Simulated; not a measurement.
BaF2 (Frankdicksonite):

```
Ba F
1.0
     0.00000    3.10005    3.10005
     3.10005    0.00000    3.10005
     3.10005    3.10005    0.00000
Ba F
1 2
Direct
  0.00000 0.00000 0.00000
  0.75000 0.75000 0.75000
  0.25000 0.25000 0.25000
```

```yaml
Program: an electronic-structure code
Task: relaxation of cell and atoms
Functional: revPBE
Potentials_or_basis: built-in PAW
Cutoff: "420 eV (not typed: the program's choice for these potentials)"
k_mesh: 8 × 8 × 8
Occupations: fermi-dirac, width 0.05 eV
Spin: no spin polarisation
```

At the start: volume 19.86 Å³/atom.

**Question.** How do energy, volume and symmetry change on relaxing?

**Answer.** It ends after 7 steps and the volume is 21.14 Å³/atom (+6.4 %); space group Fm-3m (No. 225, to 0.05 Å).

The path:
```csv
step,energy change (eV),largest force (eV/Å),volume (Å³)
1,0.0000,0.0000,59.58
2,-0.0269,0.0000,63.19
3,-0.0275,0.0000,62.98
4,-0.0382,0.0000,62.98
5,-0.0379,0.0000,63.35
6,-0.0377,0.0000,63.41
7,-0.0387,0.0000,63.41
```

Final structure:
```
Ba F
1.0
     0.00000    3.16509    3.16509
     3.16509    0.00000    3.16509
     3.16509    3.16509    0.00000
Ba F
1 2
Cartesian
  0.0000 0.0000 0.0000
  4.7476 4.7476 4.7476
  1.5825 1.5825 1.5825
```

Caveat: the plane-wave basis is chosen anew once the cell has moved, so the energies of steps on either side of that aren't comparable; the pressure holds a Pulay correction of +0.3 GPa for the finite cutoff; the PAW data sets come from PBE, with cores solved anew for the run's functional, which leaves a small shift of forces and pressure.

Time and hardware: the revPBE cell relaxation behind this (3 atoms in its input) took 9.2 s of wall time on 2 threads of Arm Neoverse V1, with a peak memory of 0.34 GiB. Launch command: `dft run input.yaml --threads 2 --pin off --max-ram 5632MiB --backend cpu --events-out ev --progress --plain --runs-dir out`. The host was shared, so the time is rough. The program was a development build.
